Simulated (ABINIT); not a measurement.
# HfN (Fm-3m) in ABINIT: notebook

Aim: see how the results for HfN move with the level of theory and the settings. Levels: PBE, SOGGA. Tasks: equation of state, band structure.

All numbers are computed with ABINIT 10.8.3 (patched build); they aren't measurements. Logs are shortened: lines on timing, memory, paths and dates and some standing lists are left out, and cuts for length are marked. The log counts tension as positive stress, the text compression.

**1. Starting point**

It takes space group Fm-3m (No. 225, cubic). Conventional cell: a = 4.512 Å, b = 4.512 Å, c = 4.512 Å, α = 90.00°, β = 90.00°, γ = 90.00°. Hf (site symmetry m-3m) is surrounded by 6 N at 2.26 Å. Around N (site symmetry m-3m) lie 6 Hf at 2.26 Å.

**2. Equation of state, PBE**

Contents of run.abi:

```
# Datasets: one volume each
ndtset 7
getwfk -1
scalecart1 3*0.9795861087
scalecart2 3*0.9864848297
scalecart3 3*0.9932883884
scalecart4 3*1.0000000000
scalecart5 3*1.0066227096
scalecart6 3*1.0131594038
scalecart7 3*1.0196128224

# Pseudopotentials
pp_dirpath "./"
pseudos "Hf.GGA_PBE-JTH.xml, N.GGA_PBE-JTH.xml"

# Structure
acell 6.0291065658 6.0291065658 6.0291065658
rprim
     0.0000000000     0.7071067812     0.7071067812
     0.7071067812     0.0000000000     0.7071067812
     0.7071067812     0.7071067812     0.0000000000
ntypat 2
znucl 72 7
natom 2
typat 1 2
xred
     0.0000000000     0.0000000000     0.0000000000
     0.5000000000     0.5000000000     0.5000000000

# Plane-wave basis
ecut 22.0
pawecutdg 44.0

# k points
kptopt 1
ngkpt 10 10 10
nshiftk 1
shiftk 0.0 0.0 0.0

# Exchange and correlation
ixc 11

# Bands and occupations
nband 13
occopt 3
tsmear 0.05 eV

# SCF cycle
nstep 100
tolvrs 1.0e-9

# Output
iomode 3
prtwf 1
prtden 0
prteig 0
prtebands 0
enunit 1
```

Potentials or basis: JTH PAW PBE v2.0.

Run with:

```sh
$ abinit run.abi > log 2>&1
```

run.abo:

```text
.Version 10.8.3 of ABINIT
 DATASET    1 : space group Fm -3 m (#225); Bravais cF (face-center cubic)
================================================================================
 Values of the parameters that define the memory need for DATASET  1.
     intxc =       0    ionmov =       0      iscf =      17    lmnmax =      18
     lnmax =       6     mgfft =      27  mpssoang =       3    mqgrid =    3001
     natom =       2  nloc_mem =       2    nspden =       1   nspinor =       1
    nsppol =       1      nsym =      48    n1xccc =       1    ntypat =       2
    occopt =       3   xclevel =       2
       mpw =         728          nfft =       19683          nkpt =          47
 PAW method is used; the additional fine FFT grid is defined by:
   mgfftf=        36    nfftf =     46656
================================================================================
================================================================================
[... 71 lines left out ...]
 DATASET    7 : space group Fm -3 m (#225); Bravais cF (face-center cubic)
================================================================================
 Values of the parameters that define the memory need for DATASET  7.
     intxc =       0    ionmov =       0      iscf =      17    lmnmax =      18
     lnmax =       6     mgfft =      27  mpssoang =       3    mqgrid =    3001
     natom =       2  nloc_mem =       2    nspden =       1   nspinor =       1
    nsppol =       1      nsym =      48    n1xccc =       1    ntypat =       2
    occopt =       3   xclevel =       2
       mpw =         829          nfft =       19683          nkpt =          47
 PAW method is used; the additional fine FFT grid is defined by:
   mgfftf=        40    nfftf =     64000
================================================================================
================================================================================

--------------------------------------------------------------------------------
------------- Echo of variables that govern the present computation ------------
--------------------------------------------------------------------------------
 -outvars: echo values of preprocessed input variables --------
            acell      6.0291065658E+00  6.0291065658E+00  6.0291065658E+00 Bohr
              amu      1.78490000E+02  1.40067400E+01
             ecut      2.20000000E+01 Hartree
           enunit           1
           getwfk          -1
              ixc          11
           jdtset        1    2    3    4    5    6    7
         kptrlatt       10    0    0      0   10    0      0    0   10
          kptrlen1     5.90602904E+01
          kptrlen2     5.94762216E+01
          kptrlen3     5.98864154E+01
          kptrlen4     6.02910657E+01
          kptrlen5     6.06903559E+01
          kptrlen6     6.10844601E+01
          kptrlen7     6.14735436E+01
            natom           2
            nband          13
           ndtset           7
            ngfft          27      27      27
          ngfftdg1         36      36      36
          ngfftdg2         36      36      36
          ngfftdg3         36      36      36
          ngfftdg4         40      40      40
          ngfftdg5         40      40      40
          ngfftdg6         40      40      40
          ngfftdg7         40      40      40
             nkpt          47
            nstep         100
             nsym          48
           ntypat           2
           occopt           3
        pawecutdg      4.40000000E+01 Hartree
         pawxcdev           0
           prtden           0
        prtebands           0
           prteig           0
            rprim1     0.0000000000E+00  6.9267198023E-01  6.9267198023E-01
                       6.9267198023E-01  0.0000000000E+00  6.9267198023E-01
                       6.9267198023E-01  6.9267198023E-01  0.0000000000E+00
            rprim2     0.0000000000E+00  6.9755011263E-01  6.9755011263E-01
                       6.9755011263E-01  0.0000000000E+00  6.9755011263E-01
                       6.9755011263E-01  6.9755011263E-01  0.0000000000E+00
            rprim3     0.0000000000E+00  7.0236095512E-01  7.0236095512E-01
                       7.0236095512E-01  0.0000000000E+00  7.0236095512E-01
                       7.0236095512E-01  7.0236095512E-01  0.0000000000E+00
            rprim4     0.0000000000E+00  7.0710678120E-01  7.0710678120E-01
                       7.0710678120E-01  0.0000000000E+00  7.0710678120E-01
                       7.0710678120E-01  7.0710678120E-01  0.0000000000E+00
            rprim5     0.0000000000E+00  7.1178974407E-01  7.1178974407E-01
                       7.1178974407E-01  0.0000000000E+00  7.1178974407E-01
                       7.1178974407E-01  7.1178974407E-01  0.0000000000E+00
            rprim6     0.0000000000E+00  7.1641188486E-01  7.1641188486E-01
                       7.1641188486E-01  0.0000000000E+00  7.1641188486E-01
                       7.1641188486E-01  7.1641188486E-01  0.0000000000E+00
            rprim7     0.0000000000E+00  7.2097514092E-01  7.2097514092E-01
                       7.2097514092E-01  0.0000000000E+00  7.2097514092E-01
                       7.2097514092E-01  7.2097514092E-01  0.0000000000E+00
          spgroup         225
           tolvrs      1.00000000E-09
           tsmear      1.83746611E-03 Hartree
            typat      1  2
           useylm           1
           xangst1     0.0000000000E+00  0.0000000000E+00  0.0000000000E+00
                       2.2099462598E+00  2.2099462598E+00  2.2099462598E+00
           xangst2     0.0000000000E+00  0.0000000000E+00  0.0000000000E+00
                       2.2255097743E+00  2.2255097743E+00  2.2255097743E+00
           xangst3     0.0000000000E+00  0.0000000000E+00  0.0000000000E+00
                       2.2408586028E+00  2.2408586028E+00  2.2408586028E+00
           xangst4     0.0000000000E+00  0.0000000000E+00  0.0000000000E+00
                       2.2559999985E+00  2.2559999985E+00  2.2559999985E+00
           xangst5     0.0000000000E+00  0.0000000000E+00  0.0000000000E+00
                       2.2709408314E+00  2.2709408314E+00  2.2709408314E+00
           xangst6     0.0000000000E+00  0.0000000000E+00  0.0000000000E+00
                       2.2856876135E+00  2.2856876135E+00  2.2856876135E+00
           xangst7     0.0000000000E+00  0.0000000000E+00  0.0000000000E+00
                       2.3002465258E+00  2.3002465258E+00  2.3002465258E+00
            xcart1     0.0000000000E+00  0.0000000000E+00  0.0000000000E+00
                       4.1761931840E+00  4.1761931840E+00  4.1761931840E+00
            xcart2     0.0000000000E+00  0.0000000000E+00  0.0000000000E+00
                       4.2056039640E+00  4.2056039640E+00  4.2056039640E+00
            xcart3     0.0000000000E+00  0.0000000000E+00  0.0000000000E+00
                       4.2346090461E+00  4.2346090461E+00  4.2346090461E+00
            xcart4     0.0000000000E+00  0.0000000000E+00  0.0000000000E+00
                       4.2632221373E+00  4.2632221373E+00  4.2632221373E+00
            xcart5     0.0000000000E+00  0.0000000000E+00  0.0000000000E+00
                       4.2914562194E+00  4.2914562194E+00  4.2914562194E+00
            xcart6     0.0000000000E+00  0.0000000000E+00  0.0000000000E+00
                       4.3193235988E+00  4.3193235988E+00  4.3193235988E+00
            xcart7     0.0000000000E+00  0.0000000000E+00  0.0000000000E+00
                       4.3468359559E+00  4.3468359559E+00  4.3468359559E+00
             xred      0.0000000000E+00  0.0000000000E+00  0.0000000000E+00
                       5.0000000000E-01  5.0000000000E-01  5.0000000000E-01
            znucl       72.00000    7.00000

================================================================================

 chkinp: Checking input parameters for consistency, jdtset=   1.

 chkinp: Checking input parameters for consistency, jdtset=   2.
[... 40 lines left out ...]
 getcut: wavevector=  0.0000  0.0000  0.0000  ngfft=  36  36  36
         ecut(hartree)=     44.000   => boxcut(ratio)=   2.04134

--- Pseudopotential description ------------------------------------------------
- pspini: atom type   1  psp file is ./Hf.GGA_PBE-JTH.xml
 Pseudopotential format is: paw10
 basis_size (lnmax)=  6 (lmn_size= 18), orbitals=   0   0   1   1   2   2
 Spheres core radius: rc_sph= 2.41119446
 Shapefunction is SIN type: shapef(r)=[sin(pi*r/rshp)/(pi*r/rshp)]**2
 Radius for shape functions =  2.41119446
 Compensation charge density is not taken into account in XC energy/potential

- pspini: atom type   2  psp file is ./N.GGA_PBE-JTH.xml
 Pseudopotential format is: paw10
 basis_size (lnmax)=  4 (lmn_size=  8), orbitals=   0   0   1   1
 Spheres core radius: rc_sph= 1.20497474
 Shapefunction is SIN type: shapef(r)=[sin(pi*r/rshp)/(pi*r/rshp)]**2
 Radius for shape functions =  1.00243812
 Compensation charge density is not taken into account in XC energy/potential

   1.63067352E+03                                ecore*ucvol(ha*bohr**3)
--------------------------------------------------------------------------------

[... 538 lines left out ...]
 getcut: wavevector=  0.0000  0.0000  0.0000  ngfft=  40  40  40
         ecut(hartree)=     44.000   => boxcut(ratio)=   2.22185

 getcut : COMMENT -
  Note that boxcut > 2.2 ; recall that boxcut=Gcut(box)/Gcut(sphere) = 2
  is sufficient for exact treatment of convolution.
  Such a large boxcut is a waste : you could raise ecut
  e.g. ecut=   54.303000 Hartrees makes boxcut=2

--------------------------------------------------------------------------------

-inwffil : will read wavefunctions from disk file runo_DS3_WFK.nc

================================================================================
[... 173 lines left out ...]
 getcut: wavevector=  0.0000  0.0000  0.0000  ngfft=  40  40  40
         ecut(hartree)=     44.000   => boxcut(ratio)=   2.20724

 getcut : COMMENT -
  Note that boxcut > 2.2 ; recall that boxcut=Gcut(box)/Gcut(sphere) = 2
  is sufficient for exact treatment of convolution.
  Such a large boxcut is a waste : you could raise ecut
  e.g. ecut=   53.590816 Hartrees makes boxcut=2

--------------------------------------------------------------------------------

-inwffil : will read wavefunctions from disk file runo_DS4_WFK.nc

================================================================================
[... 499 lines left out ...]
-Cartesian components of stress tensor (GPa)         [Pressure= -1.1796E+01 GPa]
- sigma(1 1)=  1.17955055E+01  sigma(3 2)=  0.00000000E+00
- sigma(2 2)=  1.17955055E+01  sigma(3 1)=  0.00000000E+00
- sigma(3 3)=  1.17955055E+01  sigma(2 1)=  0.00000000E+00

== END DATASET(S) ==============================================================
================================================================================

 -outvars: echo values of variables after computation  --------
            acell      6.0291065658E+00  6.0291065658E+00  6.0291065658E+00 Bohr
           etotal1    -6.0185502621E+01
           etotal2    -6.0187799707E+01
           etotal3    -6.0189317927E+01
           etotal4    -6.0190174429E+01
           etotal5    -6.0190390061E+01
           etotal6    -6.0190081654E+01
           etotal7    -6.0189251299E+01
            fcart1    -0.0000000000E+00 -0.0000000000E+00 -0.0000000000E+00
                      -0.0000000000E+00 -0.0000000000E+00 -0.0000000000E+00
            fcart2    -0.0000000000E+00 -0.0000000000E+00 -0.0000000000E+00
                      -0.0000000000E+00 -0.0000000000E+00 -0.0000000000E+00
            fcart3    -0.0000000000E+00 -0.0000000000E+00 -0.0000000000E+00
                      -0.0000000000E+00 -0.0000000000E+00 -0.0000000000E+00
            fcart4    -0.0000000000E+00 -0.0000000000E+00 -0.0000000000E+00
                      -0.0000000000E+00 -0.0000000000E+00 -0.0000000000E+00
            fcart5    -0.0000000000E+00 -0.0000000000E+00 -0.0000000000E+00
                      -0.0000000000E+00 -0.0000000000E+00 -0.0000000000E+00
[... 38 lines left out ...]
                       0.0000000000E+00  0.0000000000E+00  0.0000000000E+00
           xangst1     0.0000000000E+00  0.0000000000E+00  0.0000000000E+00
                       2.2099462598E+00  2.2099462598E+00  2.2099462598E+00
           xangst2     0.0000000000E+00  0.0000000000E+00  0.0000000000E+00
                       2.2255097743E+00  2.2255097743E+00  2.2255097743E+00
           xangst3     0.0000000000E+00  0.0000000000E+00  0.0000000000E+00
                       2.2408586028E+00  2.2408586028E+00  2.2408586028E+00
           xangst4     0.0000000000E+00  0.0000000000E+00  0.0000000000E+00
                       2.2559999985E+00  2.2559999985E+00  2.2559999985E+00
           xangst5     0.0000000000E+00  0.0000000000E+00  0.0000000000E+00
                       2.2709408314E+00  2.2709408314E+00  2.2709408314E+00
           xangst6     0.0000000000E+00  0.0000000000E+00  0.0000000000E+00
                       2.2856876135E+00  2.2856876135E+00  2.2856876135E+00
           xangst7     0.0000000000E+00  0.0000000000E+00  0.0000000000E+00
                       2.3002465258E+00  2.3002465258E+00  2.3002465258E+00
             xred      0.0000000000E+00  0.0000000000E+00  0.0000000000E+00
                       5.0000000000E-01  5.0000000000E-01  5.0000000000E-01
 Calculation completed.
```

Run time: 1.7 min. Hardware: 1 thread of Arm Neoverse V1, shared host; peak memory 0.15 GiB.

What came out:

| Item | Value |
| --- | --- |
| Equilibrium volume | 11.69 Å³/atom (rough: see the caveat) |
| Bulk modulus | 270 GPa (rough) |

Energy against volume, from the lowest point:
```
volume (Å³/atom)  energy (meV/atom)
          10.793              66.50
          11.023              35.24
          11.252              14.59
          11.482               2.93
          11.712               0.00
          11.941               4.20
          12.171              15.49
```

Caveat: the cutoff is too short for stress, so the log's stress isn't used; pressures at fixed basis lie under the slope of the energies; the fit is rough or its minimum lies at the end of the range. Spin-orbit coupling is left out, which matters for the levels of Hf.

[end of part 1 of 2]
